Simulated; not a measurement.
The system is NiS2 (Vaesite).

```
Ni S
1.0
     5.68730    0.00000    0.00000
     0.00000    5.68730    0.00000
     0.00000    0.00000    5.68730
Ni S
4 8
Direct
  0.00000 0.50000 0.50000
  0.50000 0.50000 0.00000
  0.50000 0.00000 0.50000
  0.00000 0.00000 0.00000
  0.39550 0.10450 0.89550
  0.10450 0.89550 0.39550
  0.89550 0.39550 0.10450
  0.60450 0.60450 0.60450
  0.60450 0.89550 0.10450
  0.89550 0.10450 0.60450
  0.10450 0.60450 0.89550
  0.39550 0.39550 0.39550
```

Base run:

```yaml
Program: an electronic-structure code
Functional: LDA
Potentials_or_basis: built-in PAW
Cutoff: "420 eV (not typed: the program's choice for these potentials)"
k_mesh: 4 × 4 × 4
Occupations: fermi-dirac, width 0.05 eV
Spin: collinear spin, ferromagnetic start
Starting_moments: "[1.0, 1.0, 1.0, 1.0, 0.0, 0.0, 0.0, 0.0, 0.0, 0.0, 0.0, 0.0] μB"
```

Its results: band gap on the k mesh none (metal or under the smearing width); pressure -11.2 GPa; net moment 0.00 μB per cell; largest force 0.422 eV/Å.

Question: The run is repeated on the same cell with these changes: functional from LDA to PBEsol. What comes out?

Answer: Band gap on the k mesh none (metal or under the smearing width); pressure -7.7 GPa; net moment 0.72 μB per cell; site moments Ni +0.39, -0.63; S +0.01, +0.03 μB; largest force 0.443 eV/Å.

PBEsol binds less tightly than LDA, so the same cell stands under more pressure.

Caveats: the PAW data sets come from PBE, with cores solved anew for the run's functional, which leaves a small shift of forces and pressure; the starting moments weren't kept.

Wall times with 12 atoms in the input: LDA band structure, 45 s on 4 threads of Arm Neoverse V2; PBEsol band structure, 2.4 min on 4 threads of Arm Neoverse V1. Launch command: `dft run input.yaml --threads 4 --pin off --max-ram 11264MiB --backend cpu --events-out ev --progress --plain --runs-dir out`. Each time covers all that its run computed. The hosts were shared, and the program was a development build.
